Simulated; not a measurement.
# Si2Mo: stiffness from a series of strains

```
CELL_PARAMETERS angstrom
-1.60000 1.60000 3.93050
1.60000 -1.60000 3.93050
1.60000 1.60000 -3.93050
ATOMIC_POSITIONS crystal
Si 0.33300 0.33300 0.00000
Si 0.66700 0.66700 0.00000
Mo 0.00000 0.00000 0.00000
```

Atom numbers follow the list: Si1, Si2, Mo3.

The cell comes from COD entry 1010282, which wasn't checked; take it as a given geometry. It is an old determination, and later ones may differ.

Method: DFT, PBEsol, all-electron LAPW, scalar-relativistic.

Settings: a Γ-centred 16×16×16 k mesh, Fermi–Dirac smearing of 0.08 eV, basis error target 1 meV/atom, no spin polarisation.

The strain is applied along the Cartesian axes of the cell as listed (γ is the engineering shear, twice εxy = εyz = εzx). Fractional coordinates are held (clamped ions).

σ is the change of stress from the unstrained cell, whose pressure is -2.68 GPa (positive in compression); in σ tension is positive, so slopes are stress–strain coefficients at that pressure. In a metal the k mesh adds noise.

Only quantities that a quadratic follows smoothly over the whole series are listed; rougher ones are left out.

```tsv
γ	σxy (GPa)	σyz (GPa)
-0.0200	-4.01	-4.18
0.0000	0.00	0.00
0.0100	1.88	1.97
0.0200	3.68	3.85
```

Fit the series and read off the stiffness at zero strain.

Least-squares fits y = p0 + p1 x + p2 x² to the rows give σxy (GPa): p1 = 192, p2 = -410; σyz (GPa): p1 = 201, p2 = -420.

One run, at γ = -0.0100, is withheld. Predict its row.

The fits give -1.96, -2.05; the run gave -1.96, -2.05.

Cost: 5 timed runs behind this (inputs of 3 atoms) took 2.2 to 6.3 min of wall time each (median 5.8 min), on one thread of Arm Neoverse V1 or Intel Xeon Platinum 8259CL (Skylake/Cascade Lake). Launch command: `dft run input.yaml --threads 1 --pin off --max-ram 4096MiB --backend cpu --events-out ev --progress --plain --runs-dir out`. The hosts were shared with other jobs. The program was a development build.
